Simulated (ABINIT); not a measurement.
The system is LaN.

```xyz
4
Lattice="4.4585 0.0000 0.0000 0.0000 4.4585 0.0000 0.0000 0.0000 3.7561" Properties=species:S:1:pos:R:3 pbc="T T T"
La    0.0000    2.2292    2.7739
La    2.2292    0.0000    0.9822
N     0.0000    0.0000    0.0000
N     2.2292    2.2292    0.0000
```

The cell comes from a database or a generator and needn't be the stable form of this composition.

* Program: ABINIT 10.8.3 (patched build)
* Task: relaxation of cell and atoms
* Functional: PBEsol
* Potentials or basis: JTH PAW PBE v2.0
* Cutoff: 707 eV
* k mesh: 4 × 4 × 5
* Occupations: fermi-dirac, width 0.05 eV
* Spin: no spin polarisation

At the start: pressure -3.3 GPa; volume 18.67 Å³/atom.

Where does the relaxation end?

Over 10 steps the energy falls by 10.9 meV/atom and the volume is 17.55 Å³/atom (-6.0 %); space group P4/nmm (No. 129, to 0.05 Å).

The path:
```
step  energy change (eV)  largest force (eV/Å)  pressure (GPa)  volume (Å³)
   1              0.0000                0.0676           -3.34        74.66
   2             -0.0134                0.0606           -2.19        73.90
   3             -0.0241                0.2781           -0.03        72.48
   4             -0.0258                0.2707            0.07        72.30
   5             -0.0402                0.0199            0.54        70.34
   6             -0.0414                0.0269            0.13        70.45
   7             -0.0425                0.0626           -0.25        70.50
   8             -0.0432                0.0578           -0.31        70.41
   9             -0.0436                0.0247           -0.16        70.27
  10             -0.0437                0.0041           -0.03        70.21
```

Final structure:
```yaml
crystal:
  lattice:
    - [4.40323, 0.00000, 0.00000]
    - [0.00000, 4.40323, 0.00000]
    - [0.00000, 0.00000, 3.62128]
  atoms:
    - { symbol: La, position: [0.00000, 0.50000, 0.72279] }
    - { symbol: La, position: [0.50000, 0.00000, 0.27721] }
    - { symbol: N, position: [0.00000, 0.00000, 0.00000] }
    - { symbol: N, position: [0.50000, 0.50000, 0.00000] }
```

Caveat: the PAW data sets were made with another functional, which shifts forces and pressure a little.

The PBEsol cell relaxation behind this (4 atoms in its input) took 10 min of wall time on one thread of Arm Neoverse V2. Command: `abinit run.abi > log 2>&1`. The host was shared with other jobs, which can slow a run.
